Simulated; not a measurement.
# ScCuO2, settings compared

The input file (plane waves):

```yaml
crystal:
  lattice:
    - [3.20587014, 0.0, 0.0]
    - [-1.60293507, 2.77636657, 0.0]
    - [0.0, 0.0, 11.31769158]
  atoms:
    - { symbol: Cu, position: [0.3333, 0.6667, 0.25] }
    - { symbol: Cu, position: [0.6666, 0.3333, 0.75] }
    - { symbol: Sc, position: [0.0, 0.0, 0.0] }
    - { symbol: Sc, position: [0.0, 0.0, 0.5] }
    - { symbol: O, position: [0.3333, 0.6667, 0.08984] }
    - { symbol: O, position: [0.6666, 0.3333, 0.58984] }
    - { symbol: O, position: [0.3333, 0.6667, 0.41016] }
    - { symbol: O, position: [0.6667, 0.3334, 0.91016] }
  symmetry: { tolerance: 0.0003 }
kpoints:
  mp_grid: { grid: [6, 6, 2], shift: [0, 0, 0] }
magnetization:
  spin_polarized: false
scf:
  occupations: { method: cold, width: 0.092 }
hamiltonian:
  pseudopotentials: { kind: paw }
  xc: r2scan
basis:
  ecutwfc: 500
output:
  forces: true
  stress: true
  eigenvalues: true
```

Run with:

```bash
dft run input.yaml --threads 1 --pin off --max-ram 2560MiB --backend cpu --events-out ev --progress --plain --runs-dir out
```

Origin of the cell: a database entry, scaled a little.

Output of this run (shortened):

```
Warning: the atoms were moved onto the symmetric positions of the space group found under crystal.symmetry.tolerance 3.0e-4 (fractional; no operation is sought that the atoms, as they stand i […]
Pseudopotentials: kind: paw
Pseudopotential: Cu, paw, valence charge 19, recommended cutoff 500 eV (meta_gga), Cu.paw
Pseudopotential: Sc, paw, valence charge 11, recommended cutoff 500 eV (meta_gga), Sc.paw
Pseudopotential: O, paw, valence charge 6, recommended cutoff 500 eV (meta_gga), O.paw
Functional definition: r2SCAN
  exchange = r2scan_x(k0 = k0, k1 = k1, a1 = a1)
  correlation = r2scan_c
Crystal: 8 atoms, lattice volume = 100.735 Å³
Basis set: ecut = 500 eV, 2543 PW (Γ), exchange–correlation on 96×96×360 points (64 copies of the dense FFT grid, shifted against one another)
Bands: 51, of which v1, the nominal top of the filled ones, is band 42 counted from 1 (41 counted from 0)
[… 12 lines left out …]
Initial density: superposition of atomic densities (neutral atoms: chi_scale 0, normalization atom), corrected by the library's trained network
Functional: x = r2scan, c = r2scan; τ floored in thin density (d = 2e-4 eV/Å³)
SCF iter   1: F=—  HF=-19828.288870 eV  Δρ=2.65e-2  dr2=5.38e-1  dr2_τ=3.13e-1
SCF iter   2: F=—  HF=-19828.414807 eV  S|Δr|=    0.00e0  Δρ=1.80e-2  dr2=1.71e-1  dr2_τ=5.99e-3  defer=18
SCF iter   3: F=—  HF=-19828.363533 eV  S|Δr|=    0.00e0  Δρ=6.78e-3  dr2=3.36e-2  dr2_τ=1.25e-3  defer=4
SCF iter   4: F=—  HF=-19828.358289 eV  S|Δr|=    0.00e0  Δρ=2.03e-3  dr2=2.56e-3  dr2_τ=2.17e-4  defer=4
SCF iter   5: F=—  HF=-19828.358295 eV  S|Δr|=    0.00e0  Δρ=6.70e-4  dr2=2.15e-4  dr2_τ=2.23e-5  defer=2
SCF iter   6: F=—  HF=-19828.358399 eV  S|Δr|=    0.00e0  Δρ=1.72e-4  dr2=1.78e-5  dr2_τ=9.37e-7  defer=2
SCF iter   7: F=—  HF=-19828.358391 eV  S|Δr|=    0.00e0  Δρ=3.92e-5  dr2=9.19e-7  dr2_τ=4.01e-8  defer=2
SCF iter   8: F=-19828.358392 eV  HF=-19828.358392 eV  S|Δr|=    0.00e0  Δρ=7.48e-6  dr2=6.69e-8  dr2_τ=2.54e-9
SCF 1 converged in 8 iterations: F = -19828.358392 eV  dr2 = 6.69e-8
SCF converged after 8 iterations
Stability not checked: this state was not tested for a lower state beside it, because cold or Methfessel-Paxton smearing, or corrected tetrahedra, fill the levels in a way that the test cannot read (fill_not_monotonic; […]
Free energy (F): -19828.358392 eV
Harris-Foulkes:  -19828.358392 eV  (|F-HF|=3.85e-9)
Internal energy: -19828.358392 eV  (E = F + TS)
E sigma→0 (E₀):  -19828.358392 eV
Fermi energy:    10.897139 eV
--- Per-component energies (eV) ---
  E_band       = -1336.205569
  E_kinetic    = 1834.096508
  E_local      = -13176.370619  (includes V_loc(G=0)·N_el)
  E_nonlocal   = 1145.661274
  E_hartree    = 5568.842264
  E_xc         = -664.255520
  E_vxc        = -958.462880  (∫ρ·V_xc dr)
  E_paw        = -5929.607262  (= ΣΔE_a)
  E_vpaw       = -1382.282363  (= ΣTr[D̂ρ^β])
  E_aug_tail   = 0.004121  (compensation charges beyond the density's cutoff)
  E_vtau       = 63.481215  (kinetic-family band-sum trace: ∫τ·v_τ [+ j·A + Jᵃ·Aᵃ] dr)
  E_ewald      = -8605.522194
  E_core_change = -1.206963  (= ΣΔE_core)
  E_smearing   = 0.000000  (= −TS)
  Σ components = -19828.358392   (vs F -19828.358392, Δ=0.00e0)
--- Forces (eV/Å), atoms counted from 1 ---
[… 3 lines left out …]
  atom   4  Sc     0.000000    -0.000000     0.000000
  atom   5  O     -0.000000    -0.000000    -0.085488
  atom   6  O     -0.000000     0.000000    -0.085488
  atom   7  O     -0.000000    -0.000000     0.085488
  atom   8  O     -0.000000     0.000000     0.085488
  max |Σ_I F_I| component: 2.78e-17 eV/Å
--- Stress (GPa, compression-positive) ---
        1.144961       0.000000       0.000000
        0.000000       1.144961       0.000000
        0.000000       0.000000       2.143045
  P = ⅓ Tr σ = 1.4777 GPa (14.777 kbar)
```

The same input was run again with these changes:

1. `scf.mixing.algorithm` default → anderson; `scf.mixing.beta` default → 0.05; `scf.mixing.ndim` default → 16
2. `kpoints.mp_grid.grid` [6, 6, 2] → [2, 2, 1]
3. `scf.occupations.method` cold → fermi_dirac; `scf.occupations.width` 0.092 → 0.05; `hamiltonian.xc` r2scan → revpbe; `kpoints.mp_grid.grid` [6, 6, 2] → [5, 5, 2]
4. `basis.ecutwfc` 500 → "20 eV"; `scf.max_iter` default → 60

```tsv
run	end	SCF iterations	P (GPa)	max force component (eV/Å)	moment (μB)	ΔE(σ→0) (meV/atom)
base	converged	8	1.48	0.085	–	0
1	converged	18	1.48	0.085	–	0.00
2	converged	9	4.38	0.048	–	122.30
3	converged	8	8.12	0.229	–	–
4	input refused	0	–	–	–	–
```

Energies are compared only where functional, datasets, charge and starting cell are the same.

Not properties of the system: run 2 (too coarse or loose: `kpoints.mp_grid.grid` = [2, 2, 1]), run 3 (too coarse or loose: `kpoints.mp_grid.grid` = [5, 5, 2]).

Run 3: forces of this functional can be a tenth off on datasets made under PBE.

The base run took 8.4 s of wall time on 1 CPU thread(s) of a shared host, from the program's own first density.
